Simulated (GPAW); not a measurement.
# TePtSe (P3m1) in GPAW: settings compared

The runs below take TePtSe through band structure, equation of state, with PBEsol, LDA.

Everything below comes from runs of GPAW 26.7.0. Logs are shortened: lines on timing, memory, paths and dates and some standing lists are left out, and cuts for length are marked. The log counts tension as positive stress, the text compression.

### Step 1. The structure

The structure is trigonal, space group P3m1 (No. 156). Conventional cell: a = 3.908 Å, b = 3.908 Å, c = 5.342 Å, α = 90.00°, β = 90.00°, γ = 120.00°. Around Pt (site symmetry 3m) lie 3 Se at 2.59 Å and 3 Te at 2.65 Å. Te (site symmetry 3m) has 3 Pt at 2.65 Å as nearest neighbours. Se (site symmetry 3m) has 3 Pt at 2.59 Å as nearest neighbours.

The cell comes from a database or a generator and needn't be the stable form of this composition.

### Step 2. Band structure, PBEsol

File run.py:

```python
from ase import Atoms
from ase.dft.bandgap import bandgap
from ase.io import write
from ase.units import GPa
from gpaw import GPAW, PW, setup_paths

setup_paths.insert(0, '.')

atoms = Atoms(['Pt', 'Te', 'Se'],
              cell=[[3.9076674072, 0.0, 0.0],
                    [-1.9538337036, 3.3841392442, 0.0],
                    [0.0, 0.0, 5.34241448]],
              scaled_positions=[[0.3333333333, 0.6666666667, 0.99248566],
                                [0.0, 0.0, 0.25261467],
                                [0.6666666667, 0.3333333333, 0.75489867]],
              pbc=True)

calc = GPAW(mode=PW(600),
            xc='PBEsol',
            kpts={'size': (6, 6, 4), 'gamma': True},
            occupations={'name': 'fermi-dirac', 'width': 0.05},
            nbands=26,
            convergence={'density': 1e-05, 'energy': 1e-05},
            maxiter=150,
            txt='gpaw.txt')
atoms.calc = calc
energy = atoms.get_potential_energy()
forces = atoms.get_forces()
stress = atoms.get_stress()
calc.write('gs.gpw')
write('result.traj', atoms)
print(f'Energy: {energy:.6f} eV')
print('Forces (eV/A):')
print(forces.round(4))
print('Stress (GPa):', (stress / GPa).round(3))
print('Fermi level:', round(calc.get_fermi_level(), 4), 'eV')
print(f'Gap: {bandgap(calc)[0]:.4f} eV, direct: {bandgap(calc, direct=True)[0]:.4f} eV')

path = atoms.cell.bandpath('GMKGALHA,LM,KH', npoints=80, eps=1e-4)
bs_calc = calc.fixed_density(kpts=path, symmetry='off', nbands=42,
                             convergence={'bands': 'CBM+6.0', 'eigenstates': 1e-6}, txt='bands.txt')
bs = bs_calc.band_structure()
bs.write('bs.json')
print(f'Gap on the path: {bandgap(bs_calc)[0]:.4f} eV')
```

Potentials or basis: PAW data sets generated in the run's folder for this functional, pw.

Command:

```bash
gpaw-setup -f PBEsol Pt Se Te
OMP_NUM_THREADS=1 python run.py
```

gpaw.txt:

```text
__  _  _
 | _ |_)|_||  |
 |__||  | ||/\| - 26.7.0

Input parameters:
  mode=PW(ecut=600.0),
  convergence={'density': 1e-05, 'energy': 1e-05},
  kpts=MonkhorstPack(size=(6, 6, 4), gamma=True),
  maxiter=150,
  nbands=26,
  occupations=Occupations(name='fermi-dirac', width=0.05),
  xc=XC(name='PBEsol')

Diagonalizing LCAO Hamiltonian
Converting LCAO to pw mode

         Pt

             Se

       Te

Atoms  # Å, Bohr magnetons
|   | symbol |         x |        y |        z |    initial magnetic moments |
|---|--------|-----------|----------|----------|-----------------------------|
| 0 |     Pt | -0.000000 | 2.256093 | 5.302270 | ( 0.0000,  0.0000,  0.0000) |
| 1 |     Te |  0.000000 | 0.000000 | 1.349572 | ( 0.0000,  0.0000,  0.0000) |
| 2 |     Se |  1.953834 | 1.128046 | 4.032982 | ( 0.0000,  0.0000,  0.0000) |

Unit cell  # Å
| periodic |         x |        y |        z |  lengths |     angles |
|----------|-----------|----------|----------|----------|------------|
|      yes |  3.907667 | 0.000000 | 0.000000 | 3.907667 |  90.000000 |
|      yes | -1.953834 | 3.384139 | 0.000000 | 3.907667 |  90.000000 |
|      yes |  0.000000 | 0.000000 | 5.342414 | 5.342414 | 120.000000 |

Number of symmetries: 6
Symmetry operations  # r_c * U_cc + t_c -> r_c
|   | kind |            matrix            |
|---|------|------------------------------|
| 0 |  σ   |  1, 1, 0,  0,-1, 0,  0, 0, 1 |
| 1 |  E   |  1, 0, 0,  0, 1, 0,  0, 0, 1 |
| 2 |  C3  |  0, 1, 0, -1,-1, 0,  0, 0, 1 |
| 3 |  σ   |  0,-1, 0, -1, 0, 0,  0, 0, 1 |
| 4 |  σ   | -1, 0, 0,  1, 1, 0,  0, 0, 1 |
| 5 |  C3  | -1,-1, 0,  1, 0, 0,  0, 0, 1 |

BZ-sampling:
  Number of BZ points: 144
  Number of IBZ points: 24

  Monkhorst-Pack size: [6, 6, 4]
  Monkhorst-Pack shift: [0.08333333333333333, 0.08333333333333333, 0.125]

K-points  # in reciprocal-cell coordinates
|     |                                coordinates |     weight |
|-----|--------------------------------------------|------------|
|   0 | (  0.00000000,   0.00000000,   0.00000000) | 0.00694444 |
|   1 | (  0.00000000,   0.00000000,   0.25000000) | 0.01388889 |
|   2 | (  0.00000000,   0.00000000,   0.50000000) | 0.00694444 |
|   3 | (  0.16666667,   0.00000000,  -0.25000000) | 0.04166667 |
|   4 | (  0.16666667,   0.00000000,   0.00000000) | 0.04166667 |
|   5 | (  0.16666667,   0.00000000,   0.25000000) | 0.04166667 |
|   6 | (  0.16666667,   0.00000000,   0.50000000) | 0.04166667 |
|   7 | (  0.33333333,  -0.16666667,   0.00000000) | 0.04166667 |
|   8 | (  0.33333333,  -0.16666667,   0.25000000) | 0.08333333 |
|   9 | (  0.33333333,  -0.16666667,   0.50000000) | 0.04166667 |
| ... |                                            |            |
|  23 | (  0.50000000,   0.50000000,   0.50000000) | 0.02083333 |

Plane wave coefficients: 2398
Cutoff: 600.0 eV

Spin-components: 1 (collinear spins)
Bands:           26
Projectors:      16
Spin-degeneracy: 2
Datatype:        complex128

Parallelization:
  kpt:    1
  domain: 1
  band:   1

Density:
  Valence electrons: 28.0
  Components: 1
  Grid points: [24 24 32]
  Charge: 0.0  # |e|

Potential:
  Grid points: [24 24 32]

species:
  Pt:
    name:    Platinum
    Z:       78.0
    valence: 16
    core:    62
    charge:  0.0  # [|e|]
    compensation charges:
      type: gauss
      rc: 0.41  # [Å]
      lmax: 2
    cutoffs:
      filter: 2.26  # [Å]
      core: 2.26  # [Å]
    projectors
    | kind |    occ | energy [eV] | rcut [Å] |
    |------|--------|-------------|----------|
    |   6s |  1.000 |      -5.666 |    1.307 |
    |   5p |  6.000 |     -56.073 |    1.371 |
    |   6p |  0.000 |      -0.783 |    1.371 |
    |   5d |  9.000 |      -6.179 |    1.307 |
    |    s |        |      21.545 |    1.307 |
    |    d |        |      21.032 |    1.307 |

    Using partial waves for Pt as LCAO basis

  Te:
    name:    Tellurium
    Z:       52.0
    valence: 6
    core:    46
    charge:  0.0  # [|e|]
    compensation charges:
      type: gauss
      rc: 0.36  # [Å]
      lmax: 2
    cutoffs:
      filter: 2.09  # [Å]
      core: 3.17  # [Å]
    projectors
    | kind |    occ | energy [eV] | rcut [Å] |
    |------|--------|-------------|----------|
    |   5s |  2.000 |     -15.132 |    1.180 |
    |   5p |  4.000 |      -5.970 |    1.196 |
    |    s |        |      12.080 |    1.180 |
    |    p |        |      21.241 |    1.196 |
    |    d |        |       0.000 |    1.238 |

    Using partial waves for Te as LCAO basis

  Se:
    name:    Selenium
    Z:       34.0
    valence: 6
    core:    28
    charge:  0.0  # [|e|]
    compensation charges:
      type: gauss
      rc: 0.27  # [Å]
      lmax: 2
    cutoffs:
      filter: 1.77  # [Å]
      core: 2.67  # [Å]
    projectors
    | kind |    occ | energy [eV] | rcut [Å] |
    |------|--------|-------------|----------|
    |   4s |  2.000 |     -17.281 |    0.847 |
    |   4p |  4.000 |      -6.511 |    1.005 |
    |    s |        |       9.930 |    0.847 |
    |    p |        |      20.700 |    1.005 |
    |    d |        |       0.000 |    0.847 |

    Using partial waves for Se as LCAO basis

Reference energy: -751005.831185  # eV

eigensolver:
  PPCG
  Converge bands: occupied
  niter=2

density mixing:
  MSR1-Mixer
  Pratt-step length: 0.05
  Maximum mixing coefficient: 0.75
  Old densities: 10
  SVD Regularization: 0.005
  Good broyden scale: 1.0
  Trust region scale: 1.0
  Backstep threshold: 4.0
  History deletion threshold: 6.0
  Fourier metric: weight=20.0, sigma=0.015

occupation numbers:
  Fermi-Dirac:
    width: 0.0500  # eV

poisson solver:
  ecut: 4800.0  # eV

xc functional:
  name: PBEsol with 2 nearest neighbor stencil

convergence criteria:
- Maximum integral of absolute [dens]ity change: 1e-05 electrons / valence electron
- Maximum [total energy] change in last 3 cyles: 1e-05 eV / valence electron
- Maximum integral of absolute [eigenst]ate change: 4e-08 eV^2 / valence electron
maximum number of iterations: 150

SCF iterations
|iter     | |      energy | eigst |  dens |
|---------|-|-------------|-------|-------|
|iter:   1| |  -16.633939 | +0.18 |       |
|iter:   2| |  -16.379518 | -1.96 | -1.12 |
|iter:   3| |  -15.939969 | -2.02 | -1.19 |
|iter:   4| |  -15.900192 | -3.09 | -1.56 |
|iter:   5| |  -15.888400 | -3.53 | -1.89 |
|iter:   6| |  -15.887939 | -4.33 | -2.50 |
|iter:   7| |  -15.887786 | -4.98 | -2.83 |
|iter:   8| |  -15.887807c| -5.48 | -3.30 |
|iter:   9| |  -15.887812c| -6.55 | -3.95 |
|iter:  10| |  -15.887812c| -8.02c| -4.68 |
|iter:  11| |  -15.887813c| -7.73c| -5.03c|

Converged in 11 steps
Energy contributions relative to reference atoms: (reference = -751005.831185)

Energy contributions:
  Kinetic:          -3.366480
  Coulomb:           0.666455
  Zero:             -0.467288
  External:          0.000000
  Xc:              -12.717007
  Entropy:          -0.006986
  Spinorbit:         0.000000
  ----------------------------
  Free energy:     -15.891306
  Extrapolated:    -15.887813

dipole moment: (-8.503660, -14.374213, 17.208506)  # |e|*Ang

Fermi level: 7.666
Eigenvalues  # (at kpt = [0.000, 0.000, 0.000])
| band index |      eig [eV] | occ [0-2] |
|------------|---------------|-----------|
|          0 |       -45.898 |     2.000 |
|        ... |               |           |
|          5 |         1.033 |     2.000 |
|          6 |         1.848 |     2.000 |
|          7 |         1.848 |     2.000 |
|          8 |         3.909 |     2.000 |
|          9 |         3.910 |     2.000 |
|         10 |         5.089 |     2.000 |
[... 8 lines left out ...]
|         19 |        14.227 |     0.000 |
|         20 |        17.387 |     0.000 |
|        ... |               |           |
|         25 |        19.034 |     0.000 |

No gap
No difference between direct/indirect transitions

Forces  # eV/Ang
|       x |       y |        z |
|---------|---------|----------|
| 0.00000 | 0.00000 | -0.00362 |  # Pt   0
| 0.00000 | 0.00000 | -0.04560 |  # Te   1
| 0.00000 | 0.00000 |  0.04930 |  # Se   2

Stress tensor  # eV/Ang^3
|         x |         y |         z |
|-----------|-----------|-----------|
|  0.015405 | -0.000000 |  0.000000 |
| -0.000000 |  0.015405 | -0.000000 |
|  0.000000 | -0.000000 |  0.021588 |

# Writing to gs.gpw (mode='')
```

Wall time 92 s (1 thread of Arm Neoverse V2, shared host); peak memory 0.39 GiB.

What came out:

```yaml
Free_energy: -15.8913 eV
Pressure: -2.8 GPa
Largest_force: 0.049 eV/Å
Band_gap_along_the_path: none (metal or under the smearing width)
```

Forces in eV/Å, atoms in the order of the input:
```
Pt   0.000  0.000 -0.004
Te   0.000  0.000 -0.046
Se   0.000  0.000  0.049
```

Levels at the corners of the path, in eV from the Fermi level:
| point | band 10 | band 11 | band 12 | band 13 | band 14 | band 15 | band 16 | band 17 | band 18 | band 19 |
| --- | --- | --- | --- | --- | --- | --- | --- | --- | --- | --- |
| Γ | -3.76 | -2.58 | -0.75 | -0.75 | 0.70 | 1.42 | 1.42 | 2.99 | 4.32 | 6.56 |
| M | -3.46 | -3.40 | -3.22 | -3.16 | -2.84 | 0.40 | 2.20 | 4.05 | 5.39 | 6.16 |
| K | -4.27 | -3.60 | -2.39 | -1.82 | -1.80 | -0.44 | 0.13 | 3.31 | 6.99 | 8.02 |
| Γ | -3.76 | -2.58 | -0.75 | -0.75 | 0.70 | 1.42 | 1.42 | 2.99 | 4.32 | 6.56 |
| A | -3.78 | -2.69 | -1.59 | -1.15 | -1.15 | 2.19 | 2.19 | 4.36 | 5.88 | 5.99 |
| L | -3.38 | -3.36 | -3.13 | -2.53 | -1.14 | 0.85 | 1.30 | 3.87 | 4.42 | 6.49 |
| H | -4.11 | -3.93 | -3.41 | -2.54 | -2.44 | 1.56 | 2.20 | 5.59 | 6.14 | 7.12 |
| A | -3.78 | -2.69 | -1.59 | -1.15 | -1.15 | 2.19 | 2.19 | 4.36 | 5.88 | 5.99 |
| L | -3.38 | -3.36 | -3.13 | -2.53 | -1.14 | 0.85 | 1.30 | 3.87 | 4.42 | 6.49 |
| M | -3.46 | -3.40 | -3.22 | -3.16 | -2.84 | 0.40 | 2.20 | 4.05 | 5.39 | 6.16 |
| K | -4.27 | -3.60 | -2.39 | -1.82 | -1.80 | -0.44 | 0.13 | 3.31 | 6.99 | 8.02 |
| H | -4.11 | -3.93 | -3.41 | -2.54 | -2.44 | 1.56 | 2.20 | 5.59 | 6.14 | 7.12 |

Caveat: spin-orbit coupling is left out, which moves the levels of the heavy elements.

### Step 3. Band structure, LDA

Changes to run.py since step 2:

```diff
@@ -4,5 +4,3 @@
 from ase.units import GPa
-from gpaw import GPAW, PW, setup_paths
-
-setup_paths.insert(0, '.')
+from gpaw import GPAW, PW
 
@@ -18,3 +16,3 @@
 calc = GPAW(mode=PW(600),
-            xc='PBEsol',
+            xc='LDA',
             kpts={'size': (6, 6, 4), 'gamma': True},
```

Potentials or basis: the program's PAW data sets (release 1.2.1) made for this functional, pw.

Command:

```bash
OMP_NUM_THREADS=1 python run.py
```

Run time: 86 s. Hardware: 1 thread of Arm Neoverse V2, shared host; peak memory 0.39 GiB.

Results (log left out):

* Free energy: -17.0939 eV
* Pressure: -5.1 GPa
* Largest force: 0.238 eV/Å
* Band gap along the path: none (metal or under the smearing width)

Forces in eV/Å, atoms in the order of the input:
```
Pt   0.000  0.000  0.048
Te   0.000  0.000 -0.238
Se   0.000  0.000  0.190
```

Stress tensor (GPa, compression positive):
```
-4.94  0.00  0.00
 0.00 -4.94  0.00
 0.00  0.00 -5.51
```

Levels at the corners of the path, in eV from the Fermi level:
```
point  band 12  band 13  band 14  band 15  band 16  band 17
    Γ    -0.74    -0.74     0.69     1.42     1.42     2.99
    M    -3.20    -3.14    -2.83     0.40     2.20     4.06
    K    -2.37    -1.79    -1.77    -0.44     0.13     3.31
    Γ    -0.74    -0.74     0.69     1.42     1.42     2.99
    A    -1.59    -1.15    -1.15     2.18     2.18     4.40
    L    -3.10    -2.50    -1.12     0.86     1.29     3.86
    H    -3.38    -2.51    -2.41     1.56     2.19     5.56
    A    -1.59    -1.15    -1.15     2.18     2.18     4.40
    L    -3.10    -2.50    -1.12     0.86     1.29     3.86
    M    -3.20    -3.14    -2.83     0.40     2.20     4.06
    K    -2.37    -1.79    -1.77    -0.44     0.13     3.31
    H    -3.38    -2.51    -2.41     1.56     2.19     5.56
```

Caveat: spin-orbit coupling is left out, which moves the levels of the heavy elements.

### Step 4. Equation of state, LDA

File run.py:

```python
from ase import Atoms
from ase.eos import EquationOfState
from ase.io import Trajectory
from ase.units import GPa
from gpaw import GPAW, PW

atoms = Atoms(['Pt', 'Te', 'Se'],
              cell=[[3.9076674072, 0.0, 0.0],
                    [-1.9538337036, 3.3841392442, 0.0],
                    [0.0, 0.0, 5.34241448]],
              scaled_positions=[[0.3333333333, 0.6666666667, 0.99248566],
                                [0.0, 0.0, 0.25261467],
                                [0.6666666667, 0.3333333333, 0.75489867]],
              pbc=True)

traj = Trajectory('eos.traj', 'w')
volumes, energies = [], []
for x in [0.94, 0.96, 0.98, 1.0, 1.02, 1.04, 1.06]:
    a = atoms.copy()
    a.set_cell(atoms.cell * x**(1 / 3), scale_atoms=True)
    calc = GPAW(mode=PW(600),
                xc='LDA',
                kpts={'size': (6, 6, 4), 'gamma': True},
                occupations={'name': 'fermi-dirac', 'width': 0.05},
                nbands=26,
                convergence={'density': 1e-05, 'energy': 1e-05},
                maxiter=150,
                txt=f'eos-{x:.2f}.txt')
    a.calc = calc
    energies.append(a.get_potential_energy(force_consistent=True))
    volumes.append(a.get_volume())
    p = -a.get_stress()[:3].mean() / GPa
    calc.write(f'eos-{x:.2f}.gpw')
    traj.write(a)
    print(f'{x:.2f} {volumes[-1]:10.4f} A^3 {energies[-1]:14.6f} eV {p:9.3f} GPa', flush=True)

v0, e0, B = EquationOfState(volumes, energies, eos='birchmurnaghan').fit()
print(f'V0 = {v0:.4f} A^3, E0 = {e0:.6f} eV, B0 = {B / GPa:.2f} GPa')
```

Command:

```bash
OMP_NUM_THREADS=1 python run.py
```

It took 2.8 min on 1 thread of Arm Neoverse V2, shared host; peak memory 0.3 GiB.

The run converged. Its results:

```yaml
Equilibrium_volume: 22.46 Å³/atom
Bulk_modulus_at_fixed_shape_and_positions: 121 GPa
Pressure_derivative_of_the_bulk_modulus: 5.0
```

Energy against volume, from the lowest point:
| volume (Å³/atom) | energy (meV/atom) |
| --- | --- |
| 22.137 | 1.52 |
| 22.608 | 0.00 |
| 23.079 | 5.69 |
| 23.550 | 17.75 |
| 24.021 | 35.44 |
| 24.492 | 58.07 |
| 24.962 | 85.08 |

Caveat: the cell was scaled at fixed shape and fractional positions, which overstates the stiffness of a crystal with free parameters, most of all of layers and chains.

### Step 5. Summary

```csv
task,level,potentials or basis,band path,band points,pressure (GPa),largest force (eV/Å)
band structure,PBEsol,"PAW data sets generated in the run's folder for this functional, pw","GMKGALHA,LM,KH",80,-2.8,0.05
band structure,LDA,"the program's PAW data sets (release 1.2.1) made for this functional, pw","GMKGALHA,LM,KH",80,-5.1,0.24
equation of state,LDA,"the program's PAW data sets (release 1.2.1) made for this functional, pw",-,-,-,-
```

Alike in all rows: no spin polarisation; cell as given; k mesh 6 × 6 × 4; cutoff (eV) 600; smearing fermi-dirac 0.05 eV.

Caveats: spin-orbit coupling is left out, which moves the levels of the heavy elements (some runs); the cell was scaled at fixed shape and fractional positions, which overstates the stiffness of a crystal with free parameters, most of all of layers and chains (some runs).

Total energies depend on the potentials used, so only differences within one code and one set of settings carry meaning.
